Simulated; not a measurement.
# MnPt3 (Pm-3m) under several functionals

Plane-wave DFT with scalar-relativistic PAW potentials. The same structure was relaxed (cell and atoms, symmetry kept) in separate runs at each level. Spin is collinear.

```tsv
level	cutoff (eV)	k mesh	V (Å³/atom)	a (Å)	B0 (GPa)	largest moment (μB)
PBEsol	420	12×12×12	14.525	3.873	252	3.70
PBE+D3(BJ)	420	12×12×12	14.674	3.886	–	3.74
r2SCAN	500	12×12×12	14.935	3.909	226	4.06
PBE	420	12×12×12	15.136	3.927	217	3.80
```

Task: Where does LDA (420 eV, k mesh 12×12×12) fall?

Result: V (Å³/atom) 14.182, a (Å) 3.842, largest moment (μB) 3.58. Its volume is the smallest of the set. The usual order of volumes, LDA < PBEsol < PBE, holds here (14.182, 14.525, 15.136 Å³/atom). As a rule LDA overbinds; PBEsol, built on the gradient expansion of slowly varying densities, lies between LDA and PBE; PBE's stronger gradient term for exchange weakens bonds. Adding D3 to PBE changes the volume by -3.1 %; the term is attractive, so it pulls cells in. In metals the pairwise form ignores screening by the conduction electrons and often pulls in too far. r2SCAN lies 1.3 % under PBE in volume. B0 goes from 251.7 to 217.2 GPa as the volume grows by 4.2 %; on one curve with B' = 5.2 the volume alone, B ∝ V^(−B'), would give 202.9 GPa, and the rest of the difference is the functional's own stiffness.

The state reached may not be the lowest one. Spin-orbit coupling is left out, which matters for the bands of heavy elements. Only parallel moments were tried here.

Run times: 20 of the runs behind this (inputs of 4 atoms) needed 9.8 s to 5.3 min of wall time each (median 43 s), on one thread of various AMD EPYC, Arm Neoverse and Intel Xeon processors. Among them: PBE single point (7 runs), 9.8 to 17 s each; r2SCAN cell relaxation, 5.3 min. The times give a sense of scale, and aren't a controlled comparison. The hosts were shared with other jobs. The program was a development build.
